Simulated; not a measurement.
A crystal relaxed with r2SCAN+rVV10 has space group Cm (No. 8) and a = 5.115 Å, b = 8.888 Å, c = 7.118 Å, β = 91.8°.

| atom | site | x | y | z |
| --- | --- | --- | --- | --- |
| Al | 4b | 0.8314 | 0.1641 | 0.5182 |
| Xx | 4b | 0.0090 | 0.3294 | 0.1344 |
| H | 2a | 0.1379 | 0.0000 | 0.3596 |
| H | 2a | 0.5232 | 0.0000 | 0.6862 |
| H | 4b | 0.6628 | 0.3128 | 0.7837 |
| O | 4b | 0.7729 | 0.2307 | 0.0393 |
| O | 2a | 0.4541 | 0.0000 | 0.0685 |
| O | 4b | 0.5207 | 0.1908 | 0.3592 |
| O | 2a | 0.9503 | 0.0000 | 0.3690 |
| O | 4b | 0.6517 | 0.3132 | 0.6483 |
| O | 2a | 0.7043 | 0.0000 | 0.6527 |

With r2SCAN the valence top lies at L₂ and the conduction bottom at Γ, 6.00 eV higher; the smallest vertical gap, at Γ, is 6.11 eV. HSE06 gives an indirect gap of 7.19 eV, from L₂ to Γ; the least direct gap is 7.29 eV at Γ. PBE gives an indirect gap of 5.31 eV, from L₂ to Γ; the least direct gap is 5.43 eV at Γ. Meshes: r2SCAN 6×6×4, HSE06 4×4×2, PBE 6×6×4. r2SCAN's ε∞ is 2.5 along all three axes, to this precision.

**Question.** Which element is Xx?
A. Pb
B. Si
C. C
D. Sn

**Answer.** B. Xx is Si: Al2Si2O9H4 (Cm) from a database structure. Al is surrounded by 6 O at 1.87–1.99 Å; Si is surrounded by 4 O at 1.61–1.62 Å; H is surrounded by 1 O at 0.96 Å; O is surrounded by 2 Si at 1.62 Å; O is surrounded by 2 Si at 1.61 Å; O is surrounded by 1 Si at 1.61 Å and 2 Al at 1.94–1.99 Å (further sites aren't listed).

No spin polarisation and no zero-point or thermal motion.

The meshes of the hybrids are coarse, so their gaps aren't converged to the digits shown.

For a response run the program warns that the ground state's bands aren't all converged, so ε∞ carries an extra error.

Cost: 7 timed runs behind this (inputs of 17 atoms) needed 3.8 to 64 s of wall time each (median 30 s), on one NVIDIA H100 GPU, with 2 threads of AMD EPYC 7R13 (Zen 3). For example: PBE band structure, 3.8 s; r2SCAN single point, 4.4 s; HSE06 single point, 30 s; r2SCAN+rVV10 relaxation, 62 s. This isn't a like-for-like benchmark. The hosts were shared, so the times are rough. The program was a development build.
